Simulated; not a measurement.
# TiAu (P4/nmm): reference runs

How does TiAu come out in PBEsol? The cell is run as given and disturbed.

Everything below comes from runs of the program. Logs are shortened: lines on timing, memory, paths and dates and some standing lists are left out, and cuts for length are marked.

**1. The structure**

Symmetry: P4/nmm, No. 129, tetragonal system. Conventional cell: a = 3.322 Å, b = 3.322 Å, c = 6.103 Å, α = 90.00°, β = 90.00°, γ = 90.00°. Au (site symmetry 4mm) is surrounded by 6 Ti at 2.72 to 3.08 Å and 4 Au at 2.90 Å. Ti (site symmetry 4mm) is surrounded by 6 Au at 2.72 to 3.08 Å and 4 Ti at 2.87 Å.

Measurements of this composition are mostly on another form, of space group No. 51.

**2. Single point, PBEsol**

input.yaml reads:

```yaml
crystal:
  lattice:
    - [3.32226218, 0.0, 0.0]
    - [0.0, 3.32226218, 0.0]
    - [0.0, 0.0, 6.10292196]
  atoms:
    - { symbol: Au, position: [0.5, 0.0, 0.63965515] }
    - { symbol: Au, position: [0.0, 0.5, 0.36034485] }
    - { symbol: Ti, position: [0.5, 0.0, 0.13550115] }
    - { symbol: Ti, position: [0.0, 0.5, 0.86449885] }
kpoints:
  mp_grid: { grid: [8, 8, 5] }
scf:
  occupations: { method: fermi_dirac, width: 0.05 }
hamiltonian:
  xc: pbesol
  pseudopotentials: { kind: all_electron, lapw: { basis_error: 0.001 } }
output:
  forces: true
  stress: true
  eigenvalues: true
  populations: true
```

Potentials or basis: all-electron LAPW, scalar-relativistic.

Started as:

```sh
$ dft run input.yaml --threads 2 --pin off --max-ram 8192MiB --backend cpu --events-out ev --progress --plain --runs-dir out
```

Standard output:

```text
Warning: RAYON_NUM_THREADS=2 ignored (pool sized by the plan → 2); use --threads N
Au: projections on atomic orbitals take those of the free atom 1s2 2s2 2p6 3s2 3p6 3d10 4s2 4p6 4d10 4f14 5s2 5p6 5d10 6s1, of charge +0.00 (hamiltonian.pseudopotentials.projection_atoms)
Ti: projections on atomic orbitals take those of the free atom 1s2 2s2 2p6 3s2 3p6 3d2 4s2, of charge +0.00 (hamiltonian.pseudopotentials.projection_atoms)
LAPW: plane waves up to 8.308 Å⁻¹, error target 1.0e-3 eV per atom; small_component_spin mean_spin; Ti in spheres of 1.314 Å, 12 of its electrons in bands, Dirac shells []; Au in spheres of 1.406 Å, 43 of its electrons in bands, Dirac shells [] (how accurate: hamiltonian.pseudopotentials.lapw.basis_error, Limitations)
Engine: dft, x86_64-unknown-linux-gnu
Pseudopotentials: kind: all_electron
Pseudopotential: Au, LAPW, valence charge 43, lapw/all_electron/scalar/gaussian/Au, Koelling and Harmon's equation, gaussian nucleus
Pseudopotential: Ti, LAPW, valence charge 12, lapw/all_electron/scalar/gaussian/Ti, Koelling and Harmon's equation, gaussian nucleus
Functional definition: PBEsol
  exchange = pbesol_x
  correlation = pbesol_c
Crystal: 4 atoms, lattice volume = 67.361 Å³
Basis set: ecut = 262.99134164687814 eV, 645 PW (Γ), exchange–correlation at level 2
Bands: 66, of which v1, the nominal top of the filled ones, is band 55 counted from 1 (54 counted from 0)
Symmetry: 16 space group operations
Space group: P4/nmm (ITA 129), of the structure as read, at distance tolerance 4.1e-5 Å
k-points: 45 of 320
Non-local potential: Au, projectors of the file, none
Non-local potential: Ti, projectors of the file, none
Initial density: superposition of atomic densities (chi_scale 0.1, normalization cell, long waves kept (reshape's long-wave potential 0.18 eV rms))
Initial wavefunctions: plane waves of lowest kinetic energy (no species holds an atomic orbital)
Functional: x = pbesol(κ = 0.804, μ = 0.12345679012345678), c = pbesol(β = 0.046)
iter 1 solved again at ethr=2.06e-2 eV; its pass at ethr=1.00e-1 eV (dr2=2.27e1 eV) is discarded
SCF iter   1: F=—  HF=-1080587.323033 eV  |F-HF|=—  |Δ(HF+E_count)|=         —  Δρ=8.13e-2  dr2=2.27e1  ethr=2.06e-2  ⟨swp⟩=2.0  Hψ=18094  notcnv=0
[... 21 lines left out ...]
Fermi energy:    19.910573 eV
--- Per-component energies (eV) ---
  E_band       = -8356.555513
  E_kinetic    = 1225463.475074
  E_xc         = -21784.936478
  E_electrostatic = -2284260.901338  (all electrons and nuclei)
  E_smearing   = -0.021568  (= −TS)
  E_closure    = 0.000000  (closes the sum)
  E_atoms      = -1080558.220325  (free atoms, spherical and without spin; not in F)
  Σ components = -1080582.384310   (vs F -1080582.384310, Δ=0.00e0)
  Basis errors (estimates in eV, not in F): energy 2.3e-4 per atom: plane waves 1.9e-4 (1.0e-4 summed), levels above the bands 2.3e-63, relativity 1.1e-8, radial functions 3.8e-5, core shells 4.1e-7; eigenvalues (radial functions only) 5.8e-7; not estimated: angular momenta, meshes, grids; target (lapw.basis_error) 1.0e-3; muffin-tin radii Ti 1.314 Å, Au 1.406 Å
--- Forces (eV/Å), atoms counted from 1 ---
  atom   1  Au     0.00000000     0.00000000    -0.00893482
  atom   2  Au    -0.00000000     0.00000000     0.00893482
  atom   3  Ti    -0.00000000     0.00000000     0.02150111
  atom   4  Ti     0.00000000     0.00000000    -0.02150111
  max |Σ_I F_I| component: 0.00e0 eV/Å
--- Stress (GPa, compression-positive) ---
       -3.389440      -0.000000       0.000000
       -0.000000      -3.389440       0.000000
        0.000000       0.000000      -4.452700
  P = ⅓ Tr σ = -3.7439 GPa (-37.439 kbar)
--- Band table (eV; the first three rows and the last of 45) ---
  k-point 0: bands = ["-303.4052", "-303.4052", "-303.3923", "-303.3923", "-303.3923", "-303.3923", "-303.3795", "-303.3795", "-303.3791", "-303.3791", "-86.2756", "-86.2684", "-59.3659", "-59.3652", "-59.3571", "-59.3571", "-59.3569", "-59.3569", "-59.3470", "-59.3467", "-59.3438", "-59.3436", "-59.3424", "-59.3424", "-59.3422", "-59.3422", "-37.6809", "-37.6458", "-37.6458", "-37.6194", "-37.5882", "-37.5882", "-36.9018", "-36.8099", "-13.3586", "-13.2498", "-13.2498", "-13.1632", "-13.0504", "-13.0504", "11.0561", "13.4100", "13.4245", "14.9158", "14.9158", "14.9905", "15.0470", "15.1120", "15.7019", "15.9971", "15.9971", "16.2587", "17.8020", "19.0363", "20.4474", "20.4474", "21.2531", "21.3269", "22.0688", "22.1305", "22.1305", "22.5607", "22.6735", "26.1512", "26.1512", "28.9209"]
  k-point 1: bands = ["-303.4052", "-303.4052", "-303.3923", "-303.3923", "-303.3923", "-303.3923", "-303.3795", "-303.3795", "-303.3791", "-303.3791", "-86.2756", "-86.2684", "-59.3659", "-59.3652", "-59.3571", "-59.3571", "-59.3569", "-59.3569", "-59.3470", "-59.3467", "-59.3438", "-59.3436", "-59.3424", "-59.3424", "-59.3422", "-59.3422", "-37.6798", "-37.6458", "-37.6458", "-37.6210", "-37.5882", "-37.5882", "-36.9003", "-36.8108", "-13.3583", "-13.2499", "-13.2499", "-13.1643", "-13.0503", "-13.0503", "11.1927", "13.4258", "13.4487", "14.7143", "14.9098", "14.9098", "14.9384", "15.0559", "15.6393", "16.0279", "16.0279", "16.2427", "18.1523", "19.1051", "20.4818", "20.4818", "21.2847", "21.2893", "21.8537", "21.8537", "21.9998", "22.6486", "22.8459", "26.7346", "26.7346", "27.7411"]
  k-point 2: bands = ["-303.4052", "-303.4052", "-303.3923", "-303.3923", "-303.3923", "-303.3923", "-303.3795", "-303.3795", "-303.3791", "-303.3791", "-86.2756", "-86.2684", "-59.3659", "-59.3652", "-59.3571", "-59.3571", "-59.3569", "-59.3569", "-59.3470", "-59.3467", "-59.3438", "-59.3436", "-59.3424", "-59.3424", "-59.3422", "-59.3422", "-37.6779", "-37.6458", "-37.6458", "-37.6238", "-37.5882", "-37.5882", "-36.8977", "-36.8125", "-13.3577", "-13.2501", "-13.2501", "-13.1662", "-13.0502", "-13.0502", "11.4723", "13.3668", "13.4909", "14.1990", "14.8526", "14.9009", "14.9009", "15.0709", "15.5797", "16.0778", "16.0778", "16.2164", "18.5421", "19.2196", "20.5753", "20.5753", "21.2239", "21.3382", "21.4295", "21.4295", "21.8869", "22.6059", "23.6881", "26.0353", "28.0674", "28.0674"]
  k-point 44: bands = ["-303.4052", "-303.4052", "-303.3923", "-303.3923", "-303.3923", "-303.3923", "-303.3795", "-303.3795", "-303.3791", "-303.3791", "-86.2712", "-86.2712", "-59.3655", "-59.3655", "-59.3570", "-59.3570", "-59.3570", "-59.3570", "-59.3468", "-59.3468", "-59.3437", "-59.3437", "-59.3424", "-59.3424", "-59.3423", "-59.3423", "-37.6731", "-37.6731", "-37.6415", "-37.6415", "-37.5976", "-37.5976", "-36.8458", "-36.8458", "-13.3834", "-13.3834", "-13.2432", "-13.2432", "-13.0974", "-13.0974", "13.5334", "13.5334", "13.9870", "13.9870", "15.4114", "15.4114", "15.6864", "15.6864", "16.5448", "16.5448", "17.6830", "17.6830", "18.5565", "18.5565", "19.1693", "19.1693", "21.3633", "21.3633", "22.4017", "22.4017", "23.1560", "23.1560", "23.7142", "23.7142", "25.1593", "25.1593"]
--- Löwdin populations: 4 sites ---
  site symbol       q [e]
     0     Au     78.7725
     1     Au     78.7725
     2     Ti     21.8530
     3     Ti     21.8530
  spilling = 0.003708 (of n_electrons = 202.000000)
```

populations.tsv:

```text
# site	symbol	l	j	q
# orbitals = lowdin
# n_electrons = 202.000000
# spilling = 0.003708
# projection_atom_Au: 1s2 2s2 2p6 3s2 3p6 3d10 4s2 4p6 4d10 4f14 5s2 5p6 5d10 6s1
# projection_atom_Ti: 1s2 2s2 2p6 3s2 3p6 3d2 4s2
0	Au	0_1S	-	2.000000
0	Au	0_2S	-	1.999990
0	Au	0_3S	-	1.999872
0	Au	0_4S	-	1.998747
0	Au	0_5S	-	1.983359
0	Au	0_6S	-	1.230596
0	Au	1_2P	-	6.000000
0	Au	1_3P	-	5.999999
0	Au	1_4P	-	5.999951
0	Au	1_5P	-	5.995364
0	Au	2_3D	-	10.000000
0	Au	2_4D	-	9.999989
0	Au	2_5D	-	9.564628
0	Au	3_4F	-	13.999986
1	Au	0_1S	-	2.000000
1	Au	0_2S	-	1.999990
1	Au	0_3S	-	1.999872
1	Au	0_4S	-	1.998747
1	Au	0_5S	-	1.983359
1	Au	0_6S	-	1.230596
1	Au	1_2P	-	6.000000
1	Au	1_3P	-	5.999999
1	Au	1_4P	-	5.999951
1	Au	1_5P	-	5.995364
1	Au	2_3D	-	10.000000
1	Au	2_4D	-	9.999989
1	Au	2_5D	-	9.564628
1	Au	3_4F	-	13.999986
2	Ti	0_1S	-	1.999984
2	Ti	0_2S	-	1.999045
2	Ti	0_3S	-	1.974819
2	Ti	0_4S	-	0.908532
2	Ti	1_2P	-	5.999987
2	Ti	1_3P	-	5.995642
2	Ti	2_3D	-	2.974979
3	Ti	0_1S	-	1.999984
3	Ti	0_2S	-	1.999045
3	Ti	0_3S	-	1.974819
3	Ti	0_4S	-	0.908532
3	Ti	1_2P	-	5.999987
3	Ti	1_3P	-	5.995642
3	Ti	2_3D	-	2.974979
```

It took 26 s on 2 threads of AMD EPYC 7R43 (Zen 3), shared host; peak memory 0.69 GiB.

Results:

```yaml
Free_energy: -1080582.3843 eV
Pressure: -3.7 GPa
Largest_force: 0.022 eV/Å
Band_gap_on_the_k_mesh: none (metal or under the smearing width)
```

Forces in eV/Å, atoms in the order of the input:
```
Au   0.000  0.000 -0.009
Au   0.000  0.000  0.009
Ti   0.000  0.000  0.022
Ti   0.000  0.000 -0.022
```

**3. Single point, PBEsol (atoms moved at random, drawn with an rms of 0.05 Å)**

input.yaml reads:

```yaml
crystal:
  lattice:
    - [3.32226218, 0.0, 0.0]
    - [0.0, 3.32226218, 0.0]
    - [0.0, 0.0, 6.10292196]
  atoms:
    - { symbol: Au, position: [0.507083, -0.00554, 0.64533] }
    - { symbol: Au, position: [0.004848, 0.493488, 0.364537] }
    - { symbol: Ti, position: [0.503593, 0.000466, 0.136154] }
    - { symbol: Ti, position: [0.007384, 0.493662, 0.87126] }
kpoints:
  mp_grid: { grid: [8, 8, 5] }
scf:
  occupations: { method: fermi_dirac, width: 0.05 }
hamiltonian:
  xc: pbesol
  pseudopotentials: { kind: all_electron, lapw: { basis_error: 0.001 } }
output:
  forces: true
  stress: true
  eigenvalues: true
  populations: true
```

Potentials or basis: all-electron LAPW, scalar-relativistic.

Started as:

```sh
$ dft run input.yaml --threads 2 --pin off --max-ram 8192MiB --backend cpu --events-out ev --progress --plain --runs-dir out
```

Standard output:

```text
Warning: RAYON_NUM_THREADS=2 ignored (pool sized by the plan → 2); use --threads N
Au: projections on atomic orbitals take those of the free atom 1s2 2s2 2p6 3s2 3p6 3d10 4s2 4p6 4d10 4f14 5s2 5p6 5d10 6s1, of charge +0.00 (hamiltonian.pseudopotentials.projection_atoms)
Ti: projections on atomic orbitals take those of the free atom 1s2 2s2 2p6 3s2 3p6 3d2 4s2, of charge +0.00 (hamiltonian.pseudopotentials.projection_atoms)
LAPW: plane waves up to 8.326 Å⁻¹, error target 1.0e-3 eV per atom; small_component_spin mean_spin; Ti in spheres of 1.311 Å, 12 of its electrons in bands, Dirac shells []; Au in spheres of 1.404 Å, 43 of its electrons in bands, Dirac shells [] (how accurate: hamiltonian.pseudopotentials.lapw.basis_error, Limitations)
Engine: dft, x86_64-unknown-linux-gnu
Pseudopotentials: kind: all_electron
Pseudopotential: Au, LAPW, valence charge 43, lapw/all_electron/scalar/gaussian/Au, Koelling and Harmon's equation, gaussian nucleus
Pseudopotential: Ti, LAPW, valence charge 12, lapw/all_electron/scalar/gaussian/Ti, Koelling and Harmon's equation, gaussian nucleus
Functional definition: PBEsol
  exchange = pbesol_x
  correlation = pbesol_c
Crystal: 4 atoms, lattice volume = 67.361 Å³
Basis set: ecut = 264.11426704421046 eV, 645 PW (Γ), exchange–correlation at level 2
[... 45 lines left out ...]
--- Forces (eV/Å), atoms counted from 1 ---
  atom   1  Au    -0.01609162    -0.00362941    -0.05604012
  atom   2  Au     0.00246280     0.09232348    -0.01764787
  atom   3  Ti     0.06690295    -0.17801373     0.29232230
  atom   4  Ti    -0.05327397     0.08931889    -0.21862464
  max |Σ_I F_I| component: 9.67e-6 eV/Å
--- Stress (GPa, compression-positive) ---
       -3.708683      -0.004583       0.018379
       -0.004583      -3.710449       0.017775
        0.018379       0.017775      -4.212109
  P = ⅓ Tr σ = -3.8771 GPa (-38.771 kbar)
--- Band table (eV; the first three rows and the last of 162) ---
  k-point 0: bands = ["-303.4007", "-303.3875", "-303.3875", "-303.3849", "-303.3749", "-303.3744", "-303.3727", "-303.3726", "-303.3598", "-303.3590", "-86.2676", "-86.2502", "-59.3607", "-59.3523", "-59.3523", "-59.3455", "-59.3423", "-59.3386", "-59.3376", "-59.3376", "-59.3368", "-59.3367", "-59.3269", "-59.3240", "-59.3223", "-59.3223", "-37.6699", "-37.6322", "-37.6321", "-37.6069", "-37.5736", "-37.5733", "-36.8987", "-36.7986", "-13.3565", "-13.2529", "-13.2526", "-13.1571", "-13.0348", "-13.0340", "11.0763", "13.4271", "13.4592", "14.9303", "14.9332", "15.0104", "15.0874", "15.1111", "15.6978", "16.0040", "16.0054", "16.2797", "17.7912", "18.9664", "20.4501", "20.4525", "21.1932", "21.3684", "22.0275", "22.1300", "22.1302", "22.6156", "22.7105", "26.1534", "26.1554", "28.9100"]
  k-point 1: bands = ["-303.4007", "-303.3875", "-303.3875", "-303.3849", "-303.3749", "-303.3744", "-303.3727", "-303.3726", "-303.3598", "-303.3590", "-86.2676", "-86.2502", "-59.3607", "-59.3523", "-59.3523", "-59.3455", "-59.3423", "-59.3386", "-59.3376", "-59.3376", "-59.3368", "-59.3367", "-59.3269", "-59.3240", "-59.3223", "-59.3223", "-37.6688", "-37.6322", "-37.6321", "-37.6086", "-37.5736", "-37.5733", "-36.8972", "-36.7995", "-13.3563", "-13.2530", "-13.2527", "-13.1582", "-13.0347", "-13.0339", "11.2156", "13.4438", "13.4844", "14.7077", "14.9201", "14.9261", "14.9594", "15.0968", "15.6289", "16.0367", "16.0381", "16.2632", "18.1549", "19.0348", "20.4819", "20.4841", "21.2237", "21.3319", "21.8539", "21.8546", "21.9615", "22.6868", "22.8999", "26.7388", "26.7401", "27.7195"]
  k-point 2: bands = ["-303.4007", "-303.3875", "-303.3875", "-303.3849", "-303.3749", "-303.3744", "-303.3727", "-303.3726", "-303.3598", "-303.3590", "-86.2676", "-86.2502", "-59.3607", "-59.3523", "-59.3523", "-59.3455", "-59.3423", "-59.3386", "-59.3376", "-59.3376", "-59.3368", "-59.3367", "-59.3269", "-59.3240", "-59.3223", "-59.3223", "-37.6667", "-37.6322", "-37.6322", "-37.6115", "-37.5736", "-37.5733", "-36.8949", "-36.8009", "-13.3558", "-13.2532", "-13.2528", "-13.1599", "-13.0346", "-13.0338", "11.5028", "13.3786", "13.5286", "14.1898", "14.8612", "14.9153", "14.9182", "15.1124", "15.5622", "16.0896", "16.0915", "16.2363", "18.5612", "19.1479", "20.5682", "20.5697", "21.2695", "21.2754", "21.4346", "21.4363", "21.8529", "22.6465", "23.7569", "25.9829", "28.0811", "28.0814"]
  k-point 161: bands = ["-303.4007", "-303.3875", "-303.3875", "-303.3849", "-303.3749", "-303.3744", "-303.3727", "-303.3726", "-303.3598", "-303.3590", "-86.2661", "-86.2502", "-59.3607", "-59.3523", "-59.3523", "-59.3455", "-59.3422", "-59.3385", "-59.3377", "-59.3377", "-59.3368", "-59.3367", "-59.3269", "-59.3239", "-59.3224", "-59.3224", "-37.6591", "-37.6589", "-37.6369", "-37.6228", "-37.5835", "-37.5831", "-36.8404", "-36.8364", "-13.3905", "-13.3900", "-13.2411", "-13.2370", "-13.0784", "-13.0777", "13.5531", "13.5668", "14.0010", "14.0012", "15.4232", "15.4234", "15.6707", "15.6816", "16.5517", "16.5710", "17.6917", "17.7230", "18.5650", "18.5655", "19.1700", "19.1703", "21.3854", "21.4071", "22.4036", "22.4051", "23.1296", "23.1357", "23.6480", "23.6593", "25.1835", "25.1842"]
--- Löwdin populations: 4 sites ---
  site symbol       q [e]
     0     Au     78.7733
     1     Au     78.7767
     2     Ti     21.8531
     3     Ti     21.8564
  spilling = 0.003666 (of n_electrons = 202.000000)
```

It took 3.2 min on 2 threads of AMD EPYC 7R43 (Zen 3), shared host; peak memory 1.4 GiB.

What came out:

| Item | Value |
| --- | --- |
| Free energy | -1080582.3764 eV |
| Pressure | -3.9 GPa |
| Largest force | 0.349 eV/Å |
| Band gap on the k mesh | none (metal or under the smearing width) |

Forces in eV/Å, atoms in the order of the input:
```
Au  -0.016 -0.004 -0.056
Au   0.002  0.092 -0.018
Ti   0.067 -0.178  0.292
Ti  -0.053  0.089 -0.219
```

Stress tensor (GPa, compression positive):
```
-3.71  0.00  0.02
 0.00 -3.71  0.02
 0.02  0.02 -4.21
```
